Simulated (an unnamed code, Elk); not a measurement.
## Bands of MgSc

```yaml
crystal:
  lattice:
    - [3.59645, 0.00000, 0.00000]
    - [0.00000, 3.59645, 0.00000]
    - [0.00000, 0.00000, 3.59645]
  atoms:
    - { symbol: Mg, position: [0.00000, 0.00000, 0.00000] }
    - { symbol: Sc, position: [0.50000, 0.50000, 0.50000] }
```

Atoms are numbered in the order listed.

The cell is the one relaxed in the Materials Project (mp-1174), not relaxed further here; entries there can be hypothetical.

Spin polarisation is left out, and whether a magnetic state lies lower isn't shown here.

The calculation used DFT, PBE, all-electron APW+lo, Dirac cores, scalar-relativistic bands (Elk 11.2.3 with local patches).

Sampling and basis: a Γ-centred 8×8×8 k mesh, Fermi–Dirac smearing of 0.0272 eV, R·Kmax = 8 on the mean sphere radius, lmax = 10, no spin polarisation; Elk's stock basis has no local orbital for empty d or f shells, so empty levels can lie too high; the unnamed code's LAPW agrees with Elk's plain run of this crystal in finding no gap (where the two part, Elk's levels and gaps are left out).

Points in fractions of the reciprocal vectors of this cell: Γ (0, 0, 0), X (0, 0.5, 0), M (0.5, 0.5, 0), R (0.5, 0.5, 0.5). The path joins them by straight lines in the order Γ–X–M–Γ–R–X–R–M; legs that retrace an earlier one aren't tabulated. Energies are in eV from the Fermi level.

Task: Is there a gap?

Result: none: with an odd electron count and no spin polarisation the bands can't all be full, a metal in this set-up (spin order or a larger cell could open a gap).

Task: List the levels between -20 and 10 eV at the symmetry points.

Result: 
Γ: -5.93, -0.09 (×2), 2.40 (×3), 5.20 (×3), 8.51 (×2)
X: -3.07, -3.03, 0.51, 1.30 (×2), 2.53, 3.26, 6.90, 8.52 (×2), 9.75 (×2)
M: -2.13, -0.38, -0.30 (×2), 1.60 (×2), 3.07, 4.28, 5.30, 9.36
R: -0.93 (×3), 2.98 (×3), 3.12 (×2), 3.24, 6.64 (×3), 7.57

Wall time of the runs with 2 atoms in the input: unnamed code, 5.5 s. They ran on one thread (processor not recorded). The unnamed code was a development build.
